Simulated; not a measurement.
Li2S:

```
S Li
1.0
     0.00000    2.84450    2.84450
     2.84450    0.00000    2.84450
     2.84450    2.84450    0.00000
S Li
1 2
Cartesian
  0.0000 0.0000 0.0000
  4.2668 4.2668 4.2668
  1.4223 1.4223 1.4223
```

Base run:

* Program: an electronic-structure code
* Functional: PBEsol
* Potentials or basis: all-electron LAPW, scalar-relativistic
* Cutoff: 167 eV (chosen from the basis error)
* Basis error allowed: 0.001 eV/atom
* k mesh: 8 × 8 × 8
* Occupations: fermi-dirac, width 0.05 eV
* Spin: no spin polarisation

Its results: band gap on the k mesh 3.22 eV, indirect (least direct gap 4.12 eV); pressure -0.8 GPa.

Task: After a change of settings the same cell gave: band gap on the k mesh 3.17 eV, indirect (least direct gap 4.08 eV); pressure -2.6 GPa. Which change was it?
A. functional from PBEsol to LDA; basis error allowed from 0.001 eV/atom to 0.002 eV/atom
B. basis error allowed from 0.001 eV/atom to 0.002 eV/atom
C. functional from PBEsol to r2SCAN; basis error allowed from 0.001 eV/atom to 0.002 eV/atom

Result: A.

Time and hardware: 4 timed runs behind this (inputs of 3 atoms) took 0.8 to 2.6 s of wall time each, on 2 threads of AMD EPYC 9R45 (Zen 5) or Intel Xeon Platinum 8375C (Ice Lake). The hosts were shared, so the times are rough. The program was a development build.
